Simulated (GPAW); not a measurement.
# Ru (P6_3/mmc) in GPAW: a series of runs

One crystal, Ru, is run at these levels: PBE, r4SCAN; tasks: single point, relaxation of cell and atoms.

Everything below comes from runs of GPAW 26.7.0. Logs are shortened: lines on timing, memory, paths and dates and some standing lists are left out, and cuts for length are marked. The log counts tension as positive stress, the text compression.

## 1. Starting point

The structure is hexagonal, space group P6_3/mmc (No. 194). Conventional cell: a = 2.706 Å, b = 2.706 Å, c = 4.282 Å, α = 90.00°, β = 90.00°, γ = 120.00°. Around Ru (site symmetry -6m2) lie 12 Ru at 2.65 to 2.71 Å.

## 2. Single point, PBE

Contents of run.py:

```python
from ase.dft.bandgap import bandgap
from ase.io import read, write
from ase.units import GPa
from gpaw import GPAW, PW

atoms = read('POSCAR')

calc = GPAW(mode=PW(600),
            xc='PBE',
            kpts={'size': (8, 8, 5), 'gamma': True},
            occupations={'name': 'fermi-dirac', 'width': 0.05},
            nbands=29,
            convergence={'density': 1e-05, 'energy': 1e-05},
            maxiter=60,
            txt='gpaw.txt')
atoms.calc = calc
energy = atoms.get_potential_energy()
forces = atoms.get_forces()
stress = atoms.get_stress()
calc.write('gs.gpw')
write('result.traj', atoms)
print(f'Energy: {energy:.6f} eV')
print('Forces (eV/A):')
print(forces.round(4))
print('Stress (GPa):', (stress / GPa).round(3))
print('Fermi level:', round(calc.get_fermi_level(), 4), 'eV')
print(f'Gap: {bandgap(calc)[0]:.4f} eV, direct: {bandgap(calc, direct=True)[0]:.4f} eV')
```

Contents of POSCAR:

```
Ru
1.0
    2.7058000000      0.0000000000      0.0000000000
   -1.3529000000      2.3432915376      0.0000000000
    0.0000000000      0.0000000000      4.2819000000
Ru
2
Direct
    0.6666666667      0.3333333333      0.7500000000
    0.3333333333      0.6666666667      0.2500000000
```

Potentials or basis: GPAW PAW data sets (gpaw-data 1.2.1), pw.

Launch:

```bash
$ OMP_NUM_THREADS=1 python run.py
```

gpaw.txt:

```text
__  _  _
 | _ |_)|_||  |
 |__||  | ||/\| - 26.7.0

Input parameters:
  mode=PW(ecut=600.0),
  convergence={'density': 1e-05, 'energy': 1e-05},
  kpts=MonkhorstPack(size=(8, 8, 5), gamma=True),
  maxiter=60,
  nbands=29,
  occupations=Occupations(name='fermi-dirac', width=0.05),
  xc=XC(name='PBE')

Diagonalizing LCAO Hamiltonian
Converting LCAO to pw mode

          Ru

        Ru

Atoms  # Å, Bohr magnetons
|   | symbol |         x |        y |        z |    initial magnetic moments |
|---|--------|-----------|----------|----------|-----------------------------|
| 0 |     Ru |  1.352900 | 0.781097 | 3.211425 | ( 0.0000,  0.0000,  0.0000) |
| 1 |     Ru | -0.000000 | 1.562194 | 1.070475 | ( 0.0000,  0.0000,  0.0000) |

Unit cell  # Å
| periodic |         x |        y |        z |  lengths |     angles |
|----------|-----------|----------|----------|----------|------------|
|      yes |  2.705800 | 0.000000 | 0.000000 | 2.705800 |  90.000000 |
|      yes | -1.352900 | 2.343292 | 0.000000 | 2.705800 |  90.000000 |
|      yes |  0.000000 | 0.000000 | 4.281900 | 4.281900 | 120.000000 |

Number of symmetries: 12
Symmetry operations  # r_c * U_cc + t_c -> r_c
|    | kind |            matrix            |
|----|------|------------------------------|
|  0 |  σ   |  1, 1, 0,  0,-1, 0,  0, 0, 1 |
|  1 |  S6  |  1, 1, 0, -1, 0, 0,  0, 0,-1 |
|  2 |  E   |  1, 0, 0,  0, 1, 0,  0, 0, 1 |
|  3 |  C2  |  1, 0, 0, -1,-1, 0,  0, 0,-1 |
|  4 |  C2  |  0, 1, 0,  1, 0, 0,  0, 0,-1 |
|  5 |  C3  |  0, 1, 0, -1,-1, 0,  0, 0, 1 |
|  6 |  S6  |  0,-1, 0,  1, 1, 0,  0, 0,-1 |
|  7 |  σ   |  0,-1, 0, -1, 0, 0,  0, 0, 1 |
|  8 |  σ   | -1, 0, 0,  1, 1, 0,  0, 0, 1 |
|  9 |  i   | -1, 0, 0,  0,-1, 0,  0, 0,-1 |
| 10 |  C3  | -1,-1, 0,  1, 0, 0,  0, 0, 1 |
| 11 |  C2  | -1,-1, 0,  0, 1, 0,  0, 0,-1 |

BZ-sampling:
  Number of BZ points: 320
  Number of IBZ points: 40

  Monkhorst-Pack size: [8, 8, 5]
  Monkhorst-Pack shift: [0.0625, 0.0625, 0.0]

K-points  # in reciprocal-cell coordinates
|     |                                coordinates |     weight |
|-----|--------------------------------------------|------------|
|   0 | (  0.00000000,   0.00000000,   0.00000000) | 0.00312500 |
|   1 | (  0.00000000,   0.00000000,   0.20000000) | 0.00625000 |
|   2 | (  0.00000000,   0.00000000,   0.40000000) | 0.00625000 |
|   3 | (  0.12500000,   0.00000000,  -0.40000000) | 0.01875000 |
|   4 | (  0.12500000,   0.00000000,  -0.20000000) | 0.01875000 |
|   5 | (  0.12500000,   0.00000000,   0.00000000) | 0.01875000 |
|   6 | (  0.12500000,   0.00000000,   0.20000000) | 0.01875000 |
|   7 | (  0.12500000,   0.00000000,   0.40000000) | 0.01875000 |
|   8 | (  0.25000000,  -0.12500000,   0.00000000) | 0.01875000 |
|   9 | (  0.25000000,  -0.12500000,   0.20000000) | 0.03750000 |
| ... |                                            |            |
|  39 | (  0.50000000,   0.50000000,   0.40000000) | 0.01875000 |

Plane wave coefficients: 929
Cutoff: 600.0 eV

Spin-components: 1 (collinear spins)
Bands:           29
Projectors:      12
Spin-degeneracy: 2
Datatype:        complex128

Parallelization:
  kpt:    1
  domain: 1
  band:   1

Density:
  Valence electrons: 32.0
  Components: 1
  Grid points: [16 16 25]
  Charge: 0.0  # |e|

Potential:
  Grid points: [16 16 25]

species:
  Ru:
    name:    Ruthenium
    Z:       44.0
    valence: 16
    core:    28
    charge:  0.0  # [|e|]
    compensation charges:
      type: gauss
      rc: 0.39  # [Å]
      lmax: 2
    cutoffs:
      filter: 2.16  # [Å]
      core: 1.30  # [Å]
    projectors
    | kind |    occ | energy [eV] | rcut [Å] |
    |------|--------|-------------|----------|
    |   4s |  2.000 |     -76.316 |    1.281 |
    |   5s |  1.000 |      -4.236 |    1.281 |
    |   4p |  6.000 |     -46.423 |    1.286 |
    |   5p |  0.000 |      -0.913 |    1.286 |
    |   4d |  7.000 |      -5.203 |    1.254 |
    |    d |        |      22.008 |    1.254 |

    Using partial waves for Ru as LCAO basis

Reference energy: -246490.249966  # eV

eigensolver:
  PPCG
  Converge bands: occupied
  niter=2

density mixing:
  MSR1-Mixer
  Pratt-step length: 0.05
  Maximum mixing coefficient: 0.75
  Old densities: 10
  SVD Regularization: 0.005
  Good broyden scale: 1.0
  Trust region scale: 1.0
  Backstep threshold: 4.0
  History deletion threshold: 6.0
  Fourier metric: weight=20.0, sigma=0.015

occupation numbers:
  Fermi-Dirac:
    width: 0.0500  # eV

poisson solver:
  ecut: 4800.0  # eV

xc functional:
  name: PBE with 2 nearest neighbor stencil

convergence criteria:
- Maximum integral of absolute [dens]ity change: 1e-05 electrons / valence electron
- Maximum [total energy] change in last 3 cyles: 1e-05 eV / valence electron
- Maximum integral of absolute [eigenst]ate change: 4e-08 eV^2 / valence electron
maximum number of iterations: 60

SCF iterations
|iter     | |      energy | eigst |  dens |
|---------|-|-------------|-------|-------|
|iter:   1| |  -20.596628 | +0.18 |       |
|iter:   2| |  -20.256692 | -2.65 | -1.07 |
|iter:   3| |  -18.979879 | -1.65 | -1.12 |
|iter:   4| |  -18.975170 | -4.04 | -2.10 |
|iter:   5| |  -18.973868 | -3.94 | -2.37 |
|iter:   6| |  -18.973889 | -6.48 | -3.59 |
|iter:   7| |  -18.973894c| -6.84 | -3.91 |
|iter:   8| |  -18.973894c| -7.65c| -4.79 |
|iter:   9| |  -18.973894c| -8.15c| -5.18c|

Converged in 9 steps
Energy contributions relative to reference atoms: (reference = -246490.249966)

Energy contributions:
  Kinetic:          -5.323197
  Coulomb:          -2.045992
  Zero:             -0.346619
  External:          0.000000
  Xc:              -11.253241
  Entropy:          -0.009691
  Spinorbit:         0.000000
  ----------------------------
  Free energy:     -18.978740
  Extrapolated:    -18.973894

dipole moment: (0.000000, 0.000000, 0.000001)  # |e|*Ang

Fermi level: 13.423
Eigenvalues  # (at kpt = [0.000, 0.000, 0.000])
| band index |      eig [eV] | occ [0-2] |
|------------|---------------|-----------|
|          0 |       -59.688 |     2.000 |
|        ... |               |           |
|          9 |         7.290 |     2.000 |
|         10 |        10.856 |     2.000 |
|         11 |        10.856 |     2.000 |
|         12 |        11.025 |     2.000 |
|         13 |        11.532 |     2.000 |
|         14 |        11.532 |     2.000 |
[... 8 lines left out ...]
|         23 |        31.984 |     0.000 |
|         24 |        36.800 |     0.000 |
|        ... |               |           |
|         28 |        38.478 |     0.000 |

No gap
No difference between direct/indirect transitions

Forces  # eV/Ang
|        x |        y |        z |
|----------|----------|----------|
| -0.00000 | -0.00000 | -0.00009 |  # Ru   0
|  0.00000 |  0.00000 |  0.00009 |  # Ru   1

Stress tensor  # eV/Ang^3
|         x |         y |         z |
|-----------|-----------|-----------|
| -0.021278 | -0.000000 |  0.000000 |
| -0.000000 | -0.021278 |  0.000000 |
|  0.000000 |  0.000000 | -0.016505 |

# Writing to gs.gpw (mode='')
```

It took 17 s on 1 thread of Arm Neoverse V1, shared host; peak memory 0.15 GiB.

Results:

```yaml
Free_energy: -18.9787 eV
Pressure: 3.2 GPa
Band_gap_on_the_k_mesh: none (metal or under the smearing width)
```

Stress tensor (GPa, compression positive):
```
3.41 0.00 0.00
0.00 3.41 0.00
0.00 0.00 2.64
```

Levels at points of the mesh, in eV from the Fermi level:
```csv
k point,band 12,band 13,band 14,band 15,band 16,band 17,band 18,band 19,band 20,band 21
"(0.00, 0.00, 0.00)",-2.57,-2.40,-1.89,-1.89,-1.38,-1.38,1.18,1.18,1.33,10.34
"(0.50, 0.50, 0.00)",-2.99,-2.05,-1.76,-1.50,1.43,1.85,1.91,4.08,6.16,11.17
```

## 3. Relaxation of cell and atoms, r4SCAN

Contents of run.py:

```python
from ase import Atoms
from ase.filters import FrechetCellFilter
from ase.io import write
from ase.optimize import BFGS
from gpaw import GPAW, PW

atoms = Atoms(['Ru', 'Ru'],
              cell=[[2.7058, 0.0, 0.0],
                    [-1.3529, 2.3432915376, 0.0],
                    [0.0, 0.0, 4.2819]],
              scaled_positions=[[0.6666666667, 0.3333333333, 0.75],
                                [0.3333333333, 0.6666666667, 0.25]],
              pbc=True)

calc = GPAW(mode=PW(600),
            xc='MGGA_X_R4SCAN+MGGA_C_R2SCAN',
            kpts={'size': (8, 8, 5), 'gamma': True},
            occupations={'name': 'fermi-dirac', 'width': 0.05},
            nbands=29,
            convergence={'density': 1e-06, 'energy': 1e-06, 'eigenstates': 1e-10},
            maxiter=150,
            txt='gpaw.txt')
atoms.calc = calc
opt = BFGS(FrechetCellFilter(atoms), trajectory='relax.traj', logfile='-')
done = opt.run(fmax=0.02, steps=60)
calc.write('gs.gpw')
write('result.traj', atoms)
print('Converged:', done)
print('Cell:', atoms.cell.cellpar().round(4))
print('Volume:', round(atoms.get_volume(), 4))
print(atoms.get_scaled_positions().round(5))
```

Potentials or basis: GPAW PAW data sets (gpaw-data 1.2.1), pw.

Launch:

```bash
$ OMP_NUM_THREADS=1 python run.py
```

It took 4.8 min on 1 thread of Arm Neoverse V1, shared host; peak memory 0.55 GiB.

Results (log left out):

```
Free energy                            : -54.2988 eV
Relaxed volume                         : 13.44 Å³/atom
Relaxed cell                           : a = 2.700 Å, b = 2.700 Å, c = 4.259 Å, α = 90.00°, β = 90.00°, γ = 120.00°
Space group after relaxing (to 0.05 Å) : P6_3/mmc (No. 194)
Energy gained by relaxing              : 1.4 meV/atom
Ionic steps                            : 4
Pressure after relaxing                : 0.1 GPa
Band gap on the k mesh                 : none (metal or under the smearing width)
```

Stress tensor (GPa, compression positive):
```
 0.22  0.00  0.00
 0.00  0.22  0.00
 0.00  0.00 -0.16
```

The path:
| step | energy change (eV) | largest force (eV/Å) | pressure (GPa) | volume (Å³) |
| --- | --- | --- | --- | --- |
| 1 | 0.0000 | 0.0004 | -3.25 | 27.15 |
| 2 | -0.0023 | 0.0002 | -1.27 | 26.99 |
| 3 | -0.0028 | 0.0000 | 0.11 | 26.88 |
| 4 | -0.0028 | 0.0000 | 0.09 | 26.88 |

Final structure:
```xyz
2
Lattice="2.6998 0.0000 0.0000 -1.3499 2.3381 0.0000 0.0000 0.0000 4.2589" Properties=species:S:1:pos:R:3 pbc="T T T"
Ru    1.3499    0.7794    3.1942
Ru    0.0000    1.5587    1.0647
```

Levels at points of the mesh, in eV from the Fermi level:
| k point | band 12 | band 13 | band 14 | band 15 | band 16 | band 17 | band 18 | band 19 | band 20 | band 21 |
| --- | --- | --- | --- | --- | --- | --- | --- | --- | --- | --- |
| (0.00, 0.00, 0.00) | -2.72 | -2.53 | -2.02 | -2.02 | -1.53 | -1.53 | 1.25 | 1.25 | 1.49 | 11.00 |
| (0.50, 0.50, 0.00) | -3.22 | -2.18 | -1.84 | -1.58 | 1.48 | 1.93 | 2.02 | 4.31 | 6.52 | 11.86 |

Caveat: the real-space grid changes only in steps as the cell moves; the PAW data sets were made with another functional, which shifts forces and pressure a little.

## 4. Single point, PBE

Contents of run.py:

```python
from ase import Atoms
from ase.dft.bandgap import bandgap
from ase.io import write
from ase.units import GPa
from gpaw import GPAW, PW

atoms = Atoms(['Ru', 'Ru'],
              cell=[[2.7058, 0.0, 0.0],
                    [-1.3529, 2.3432915376, 0.0],
                    [0.0, 0.0, 4.2819]],
              scaled_positions=[[0.6666666667, 0.3333333333, 0.75],
                                [0.3333333333, 0.6666666667, 0.25]],
              pbc=True)

calc = GPAW(mode=PW(700),
            xc='PBE',
            kpts={'size': (8, 8, 5), 'gamma': True},
            occupations={'name': 'fermi-dirac', 'width': 0.05},
            nbands=29,
            convergence={'density': 1e-05, 'energy': 1e-05},
            maxiter=50,
            txt='gpaw.txt')
atoms.calc = calc
energy = atoms.get_potential_energy()
forces = atoms.get_forces()
stress = atoms.get_stress()
calc.write('gs.gpw')
write('result.traj', atoms)
print(f'Energy: {energy:.6f} eV')
print('Forces (eV/A):')
print(forces.round(4))
print('Stress (GPa):', (stress / GPa).round(3))
print('Fermi level:', round(calc.get_fermi_level(), 4), 'eV')
print(f'Gap: {bandgap(calc)[0]:.4f} eV, direct: {bandgap(calc, direct=True)[0]:.4f} eV')
```

Potentials or basis: GPAW PAW data sets (gpaw-data 1.2.1), pw.

Launch:

```bash
$ OMP_NUM_THREADS=1 python run.py
```

gpaw.txt:

```text
__  _  _
 | _ |_)|_||  |
 |__||  | ||/\| - 26.7.0

Input parameters:
  mode=PW(ecut=700.0),
  convergence={'density': 1e-05, 'energy': 1e-05},
  kpts=MonkhorstPack(size=(8, 8, 5), gamma=True),
  maxiter=50,
  nbands=29,
  occupations=Occupations(name='fermi-dirac', width=0.05),
  xc=XC(name='PBE')

Diagonalizing LCAO Hamiltonian
Converting LCAO to pw mode

          Ru

        Ru

Atoms  # Å, Bohr magnetons
|   | symbol |         x |        y |        z |    initial magnetic moments |
|---|--------|-----------|----------|----------|-----------------------------|
| 0 |     Ru |  1.352900 | 0.781097 | 3.211425 | ( 0.0000,  0.0000,  0.0000) |
| 1 |     Ru | -0.000000 | 1.562194 | 1.070475 | ( 0.0000,  0.0000,  0.0000) |

Unit cell  # Å
| periodic |         x |        y |        z |  lengths |     angles |
|----------|-----------|----------|----------|----------|------------|
|      yes |  2.705800 | 0.000000 | 0.000000 | 2.705800 |  90.000000 |
|      yes | -1.352900 | 2.343292 | 0.000000 | 2.705800 |  90.000000 |
|      yes |  0.000000 | 0.000000 | 4.281900 | 4.281900 | 120.000000 |

Number of symmetries: 12
Symmetry operations  # r_c * U_cc + t_c -> r_c
|    | kind |            matrix            |
|----|------|------------------------------|
|  0 |  σ   |  1, 1, 0,  0,-1, 0,  0, 0, 1 |
|  1 |  S6  |  1, 1, 0, -1, 0, 0,  0, 0,-1 |
|  2 |  E   |  1, 0, 0,  0, 1, 0,  0, 0, 1 |
|  3 |  C2  |  1, 0, 0, -1,-1, 0,  0, 0,-1 |
|  4 |  C2  |  0, 1, 0,  1, 0, 0,  0, 0,-1 |
|  5 |  C3  |  0, 1, 0, -1,-1, 0,  0, 0, 1 |
|  6 |  S6  |  0,-1, 0,  1, 1, 0,  0, 0,-1 |
|  7 |  σ   |  0,-1, 0, -1, 0, 0,  0, 0, 1 |
|  8 |  σ   | -1, 0, 0,  1, 1, 0,  0, 0, 1 |
|  9 |  i   | -1, 0, 0,  0,-1, 0,  0, 0,-1 |
| 10 |  C3  | -1,-1, 0,  1, 0, 0,  0, 0, 1 |
| 11 |  C2  | -1,-1, 0,  0, 1, 0,  0, 0,-1 |

BZ-sampling:
  Number of BZ points: 320
  Number of IBZ points: 40

  Monkhorst-Pack size: [8, 8, 5]
  Monkhorst-Pack shift: [0.0625, 0.0625, 0.0]

K-points  # in reciprocal-cell coordinates
|     |                                coordinates |     weight |
|-----|--------------------------------------------|------------|
|   0 | (  0.00000000,   0.00000000,   0.00000000) | 0.00312500 |
|   1 | (  0.00000000,   0.00000000,   0.20000000) | 0.00625000 |
|   2 | (  0.00000000,   0.00000000,   0.40000000) | 0.00625000 |
|   3 | (  0.12500000,   0.00000000,  -0.40000000) | 0.01875000 |
|   4 | (  0.12500000,   0.00000000,  -0.20000000) | 0.01875000 |
|   5 | (  0.12500000,   0.00000000,   0.00000000) | 0.01875000 |
|   6 | (  0.12500000,   0.00000000,   0.20000000) | 0.01875000 |
|   7 | (  0.12500000,   0.00000000,   0.40000000) | 0.01875000 |
|   8 | (  0.25000000,  -0.12500000,   0.00000000) | 0.01875000 |
|   9 | (  0.25000000,  -0.12500000,   0.20000000) | 0.03750000 |
| ... |                                            |            |
|  39 | (  0.50000000,   0.50000000,   0.40000000) | 0.01875000 |

Plane wave coefficients: 1158
Cutoff: 700.0 eV

Spin-components: 1 (collinear spins)
Bands:           29
Projectors:      12
Spin-degeneracy: 2
Datatype:        complex128

Parallelization:
  kpt:    1
  domain: 1
  band:   1

Density:
  Valence electrons: 32.0
  Components: 1
  Grid points: [18 18 27]
  Charge: 0.0  # |e|

Potential:
  Grid points: [18 18 27]

species:
  Ru:
    name:    Ruthenium
    Z:       44.0
    valence: 16
    core:    28
    charge:  0.0  # [|e|]
    compensation charges:
      type: gauss
      rc: 0.39  # [Å]
      lmax: 2
    cutoffs:
      filter: 2.16  # [Å]
      core: 1.30  # [Å]
    projectors
    | kind |    occ | energy [eV] | rcut [Å] |
    |------|--------|-------------|----------|
    |   4s |  2.000 |     -76.316 |    1.281 |
    |   5s |  1.000 |      -4.236 |    1.281 |
    |   4p |  6.000 |     -46.423 |    1.286 |
    |   5p |  0.000 |      -0.913 |    1.286 |
    |   4d |  7.000 |      -5.203 |    1.254 |
    |    d |        |      22.008 |    1.254 |

    Using partial waves for Ru as LCAO basis

Reference energy: -246490.249966  # eV

eigensolver:
  PPCG
  Converge bands: occupied
  niter=2

density mixing:
  MSR1-Mixer
  Pratt-step length: 0.05
  Maximum mixing coefficient: 0.75
  Old densities: 10
  SVD Regularization: 0.005
  Good broyden scale: 1.0
  Trust region scale: 1.0
  Backstep threshold: 4.0
  History deletion threshold: 6.0
  Fourier metric: weight=20.0, sigma=0.015

occupation numbers:
  Fermi-Dirac:
    width: 0.0500  # eV

poisson solver:
  ecut: 5600.0  # eV

xc functional:
  name: PBE with 2 nearest neighbor stencil

convergence criteria:
- Maximum integral of absolute [dens]ity change: 1e-05 electrons / valence electron
- Maximum [total energy] change in last 3 cyles: 1e-05 eV / valence electron
- Maximum integral of absolute [eigenst]ate change: 4e-08 eV^2 / valence electron
maximum number of iterations: 50

SCF iterations
|iter     | |      energy | eigst |  dens |
|---------|-|-------------|-------|-------|
|iter:   1| |  -20.601816 | +0.22 |       |
|iter:   2| |  -20.262072 | -2.62 | -1.07 |
|iter:   3| |  -18.985945 | -1.64 | -1.12 |
|iter:   4| |  -18.981385 | -4.01 | -2.10 |
|iter:   5| |  -18.980173 | -3.91 | -2.36 |
|iter:   6| |  -18.980195 | -6.45 | -3.59 |
|iter:   7| |  -18.980200c| -6.81 | -3.91 |
|iter:   8| |  -18.980200c| -7.71c| -4.85 |
|iter:   9| |  -18.980200c| -8.60c| -5.43c|

Converged in 9 steps
Energy contributions relative to reference atoms: (reference = -246490.249966)

Energy contributions:
  Kinetic:          -5.409742
  Coulomb:          -1.969583
  Zero:             -0.346758
  External:          0.000000
  Xc:              -11.249272
  Entropy:          -0.009690
  Spinorbit:         0.000000
  ----------------------------
  Free energy:     -18.985045
  Extrapolated:    -18.980200

dipole moment: (0.000000, 0.000000, 0.000001)  # |e|*Ang

Fermi level: 13.423
Eigenvalues  # (at kpt = [0.000, 0.000, 0.000])
| band index |      eig [eV] | occ [0-2] |
|------------|---------------|-----------|
|          0 |       -59.688 |     2.000 |
|        ... |               |           |
|          9 |         7.290 |     2.000 |
|         10 |        10.856 |     2.000 |
|         11 |        10.856 |     2.000 |
|         12 |        11.025 |     2.000 |
|         13 |        11.532 |     2.000 |
|         14 |        11.532 |     2.000 |
[... 8 lines left out ...]
|         23 |        31.984 |     0.000 |
|         24 |        36.800 |     0.000 |
|        ... |               |           |
|         28 |        38.478 |     0.000 |

No gap
No difference between direct/indirect transitions

Forces  # eV/Ang
|        x |        y |        z |
|----------|----------|----------|
| -0.00000 |  0.00000 |  0.00027 |  # Ru   0
|  0.00000 | -0.00000 | -0.00027 |  # Ru   1

Stress tensor  # eV/Ang^3
|         x |         y |         z |
|-----------|-----------|-----------|
| -0.022565 | -0.000000 |  0.000000 |
| -0.000000 | -0.022565 | -0.000000 |
|  0.000000 | -0.000000 | -0.017800 |

# Writing to gs.gpw (mode='')
```

Wall time 27 s (1 thread of Arm Neoverse V1, shared host); peak memory 0.17 GiB.

Results:

```yaml
Free_energy: -18.9850 eV
Pressure: 3.4 GPa
Band_gap_on_the_k_mesh: none (metal or under the smearing width)
```

Levels at points of the mesh, in eV from the Fermi level:
```csv
k point,band 12,band 13,band 14,band 15,band 16,band 17,band 18,band 19,band 20,band 21
"(0.00, 0.00, 0.00)",-2.57,-2.40,-1.89,-1.89,-1.38,-1.38,1.18,1.18,1.33,10.34
"(0.50, 0.50, 0.00)",-2.99,-2.05,-1.76,-1.50,1.43,1.85,1.91,4.08,6.16,11.17
```

(Continued in part 2 of 2.)
